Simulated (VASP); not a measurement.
Input of a VASP 6.6.1 run:

Contents of INCAR:

```
SYSTEM = MgS
ALGO     = Fast           ! electronic algorithm
EDIFF    = 1E-6           ! SCF threshold, eV
ENCUT    = 520            ! plane-wave cutoff, eV
GGA      = PE             ! functional
ISIF     = 2              ! what is computed and relaxed
ISMEAR   = 0              ! smearing method
LASPH    = .TRUE.         ! aspherical terms in the spheres
LCHARG   = .FALSE.        ! write CHGCAR
LREAL    = .FALSE.        ! projectors in reciprocal space
LWAVE    = .FALSE.        ! write WAVECAR
NBANDS   = 16             ! bands
NELM     = 100            ! most SCF steps
PREC     = Accurate       ! precision mode
SIGMA    = 0.02           ! smearing width, eV
```

Contents of KPOINTS:

```
k-points
0
G
  6 6 4
  0 0 0
```

File POSCAR:

```
MgS
1.0
    4.0546560487      0.0000000000      0.0000000000
   -2.0273280244      3.5114351418      0.0000000000
    0.0000000000      0.0000000000      6.4907642878
Mg S
2 2
Direct
    0.6666666667      0.3333333333      0.4970164499
    0.3333333333      0.6666666667      0.9970164499
    0.3333333333      0.6666666667      0.3779825501
    0.6666666667      0.3333333333      0.8779825501
```

Potentials or basis: VASP PAW PBE potentials, release 64 (Mg, S).

Command:

```bash
$ cat potpaw_PBE.64/Mg/POTCAR potpaw_PBE.64/S/POTCAR > POTCAR
$ mpirun -np 1 vasp_std > vasp.out
```

Problem. What does it give for the pressure?

Solution. -0.1 GPa.

Problem. What does it give for the band gap on the k mesh?

Solution. 3.37 eV, direct.

The PBE single point behind this (4 atoms in its input) took 25 s of wall time on one MPI rank of Intel Xeon Platinum 8259CL (Skylake/Cascade Lake). The host was shared, so the time is rough.
